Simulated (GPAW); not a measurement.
Crystal: NbB2.

```
Nb B
1.0
     3.08600    0.00000    0.00000
    -1.54300    2.67255    0.00000
     0.00000    0.00000    3.30600
Nb B
1 2
Direct
  0.00000 0.00000 0.00000
  0.66667 0.33333 0.50000
  0.33333 0.66667 0.50000
```

```yaml
Program: GPAW 26.7.0
Task: relaxation of cell and atoms
Functional: PBEsol
Dispersion: D3
Potentials_or_basis: PAW data sets generated in the run's folder for this functional
Cutoff: 800 eV
Basis: pw
k_mesh: 7 × 7 × 6
Occupations: fermi-dirac, width 0.05 eV
Spin: no spin polarisation
```

At the start: pressure -6.1 GPa; volume 9.09 Å³/atom.

Question: Where does the relaxation end?

Answer: Over 3 steps the energy falls by 3.3 meV/atom and the volume is 8.91 Å³/atom (-2.0 %); space group P6/mmm (No. 191, to 0.05 Å).

Step by step:
| step | energy change (eV) | largest force (eV/Å) | pressure (GPa) | volume (Å³) |
| --- | --- | --- | --- | --- |
| 1 | 0.0000 | 0.0000 | -6.13 | 27.27 |
| 2 | -0.0044 | 0.0000 | -4.66 | 27.13 |
| 3 | -0.0100 | 0.0000 | 0.11 | 26.72 |

Final structure:
```cif
data_structure
_symmetry_space_group_name_H-M 'P 1'
_symmetry_Int_Tables_number 1
_cell_length_a 3.0656
_cell_length_b 3.0656
_cell_length_c 3.2824
_cell_angle_alpha 90.000
_cell_angle_beta 90.000
_cell_angle_gamma 120.000
_cell_volume 26.72
loop_
_atom_site_label
_atom_site_type_symbol
_atom_site_fract_x
_atom_site_fract_y
_atom_site_fract_z
_atom_site_occupancy
Nb1 Nb 0.00000 0.00000 0.00000 1
B1 B 0.66667 0.33333 0.50000 1
B2 B 0.33333 0.66667 0.50000 1
```

Caveat: the real-space grid changes only in steps as the cell moves; pairwise dispersion overbinds metals, which lowers pressure and volume.

Timing: the PBEsol+D3 cell relaxation behind this (3 atoms in its input) took 29 s of wall time on one thread of Intel Xeon 6975P-C (Granite Rapids). The host was shared with other jobs, which can slow a run.
